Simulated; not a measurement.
A first try at a comparison of magnetic orders of GdP, space group Fm-3m, using the program, Python API.

`orders_gdp.py`:
```python
'''Magnetic orders of GdP compared.'''

import dft
import numpy as np


def count_gap(report):
    # lowest empty less highest filled band, counting bands; zero where they overlap
    return max(report.get('gap_by_band_count_ev') or 0.0, 0.0)

CELL = [
    [0.0, 2.869938, 2.869938],
    [5.739875, 0.0, 5.739875],
    [2.869938, 2.869938, 0.0],
]
ATOMS = [
    ('Gd', [0.0, 0.0, 0.0]),
    ('P', [0.5, 0.25, 0.5]),
    ('Gd', [0.0, 0.5, 0.0]),
    ('P', [0.5, 0.75, 0.5]),
]


def build(moments):
    crystal = dft.Crystal(lattice=dft.Lattice.of(CELL))
    for (symbol, position), moment in zip(ATOMS, moments):
        crystal = crystal.atom(symbol, position, moment=moment or None)
    return crystal

# starting moments in muB, one an atom
orders = {
    'FM': [5.6, 0, 5.6, 0],
    'AFM': [5.6, 0, -5.6, 0],
}

rows = []
for label, moments in orders.items():
    calculation = (
        build(moments).calculation()
        .functional(dft.Functional.R2SCAN)
        .pseudopotentials('paw')
        .basis(120)
        .kpoints(8)
        .occupations('fermi_dirac')
        .scf(max_iterations=50)
        .spin('collinear')
        .band_table()
    )
    rep = calculation.run().report
    rows.append((label, rep['free_energy_ev'], rep['magnetization_mub'], rep['absolute_magnetization_mub'], max(abs(m) for m in rep['site_moments_mub']), count_gap(rep)))
    print(label, 'site moments:', [round(m, 2) for m in rep['site_moments_mub']])

lowest = min(row[1] for row in rows)
rows = [(row[0], 1000 * (row[1] - lowest) / 2, *row[2:]) for row in sorted(rows, key=lambda row: row[1])]
lines = [','.join(['order', 'meV/magnetic atom', 'net muB', 'absolute muB', 'largest site muB', 'gap by band count eV'])] + [','.join(f'{v:.4f}' if isinstance(v, float) else str(v) for v in row) for row in rows]
print('\n'.join(lines))
with open('orders.csv', 'w') as handle:
    handle.write('\n'.join(lines) + '\n')
print('lowest of these starts:', rows[0][0])
```

```console
$ python orders_gdp.py
DeckWarning: basis.ecutwfc = 120 eV is below the records' recommended 500 eV, and the density's cutoff is lower with it unless basis.ecutrho_ratio is high enough to keep the records' density cutoff: compare with a run at a higher cutoff
DeckWarning: where an SCF of this run starts from atoms to list the orders of its open shells, Gd (sites 0, 2, from 0) starts with 6.64 μB on its 4f shell, in the place of the 5.60 μB that the deck gives it: an open f shell starts with all that it can hold by Hund's first rule. To start from spheres of the given moment, type scf.initial_density.shell_occupations: []
Traceback (most recent call last):
  File "orders_gdp.py", line 49, in <module>
    rep = calculation.run().report
          ~~~~~~~~~~~~~~~^^
  ...
dft.NonConvergedError: did not converge after 50 iterations: onsite_residual = 1.26e-8 (threshold 1.00e-7), under the density mixer `broyden`, which `scf.mixing.algorithm: auto` chose by the deck's other keys (type `scf.mixing.algorithm: broyden` to keep it); raise `scf.max_iter`, which need not help a stalled SCF, or adjust the mixing (`scf.mixing`) or, under a smearing, its width (`scf.occupations.width`, in either direction: another width is another result); this SCF holds its density and magnetisation to the symmetry operations that it keeps, and cannot end on a state that breaks one of them: if the state sought breaks one, re-run with `crystal.symmetry.detect: false`, without `crystal.symmetry.time_reversal: true`, on a non-collinear deck whose state breaks time reversal, with `crystal.symmetry.time_reversal: false` beside it (there exact exchange or a DFT+U term alone can polarise the run; a magnetic state wants starting moments), where the deck allows it (that run may end on another state, and need not converge either); the iterations of this SCF solved its open shells (`scf.mixing.spin_hold`): under `scf.lower_state_search: off` none does, but the run then seeks no [...]
```
(Warnings from the package without file and line, shortened; library frames cut from the traceback.)

Why does it end like this?

The fault: the plane-wave cutoff is far below what the potentials need. The change:

```diff
--- before
+++ after
@@ -41,3 +41,3 @@
         .pseudopotentials('paw')
-        .basis(120)
+        .basis(650)
         .kpoints(8)
```

After the fix:

```console
$ python orders_gdp.py
DeckWarning: where an SCF of this run starts from atoms to list the orders of its open shells, Gd (sites 0, 2, from 0) starts with 6.64 μB on its 4f shell, in the place of the 5.60 μB that the deck [...]
FM site moments: [7.0, -0.11, 7.0, -0.11]
DeckWarning: where an SCF of this run starts from atoms to list the orders of its open shells, Gd (site 0, from 0) starts with 6.64 μB on its 4f shell, in the place of the 5.60 μB that the deck gives [...]
DeckWarning: where an SCF of this run starts from atoms to list the orders of its open shells, Gd (site 2, from 0) starts with -6.64 μB on its 4f shell, in the place of the -5.60 μB that the deck [...]
AFM site moments: [7.02, 0.0, -7.02, -0.0]
order,meV/magnetic atom,net muB,absolute muB,largest site muB,gap by band count eV
AFM,0.0000,0.0000,14.3995,7.0161,0.0000
FM,1.3001,13.9949,14.4650,7.0032,0.0000
lowest of these starts: AFM
```
(Warnings from the package without file and line, shortened.)

Caveats:
- Open f shells: without a Hubbard U, without spin-orbit coupling; the state reached hangs on the start and needn't be the lowest.
- A gap by band count of zero or less means overlapping bands, a metal.
- r2SCAN tends to overestimate the moments of itinerant magnets.
- This cell is a computed structure, which may not be the phase found in nature.
- Levels are Kohn-Sham eigenvalues on this mesh, without spin-orbit coupling.
- Each row is the state reached from that start at the given structure, not necessarily the lowest of its order; other orders weren't tried.
- The whole script took 4.2 min on 1 thread of Arm Neoverse V1, with other jobs on the host, peak memory 1.1 GiB.
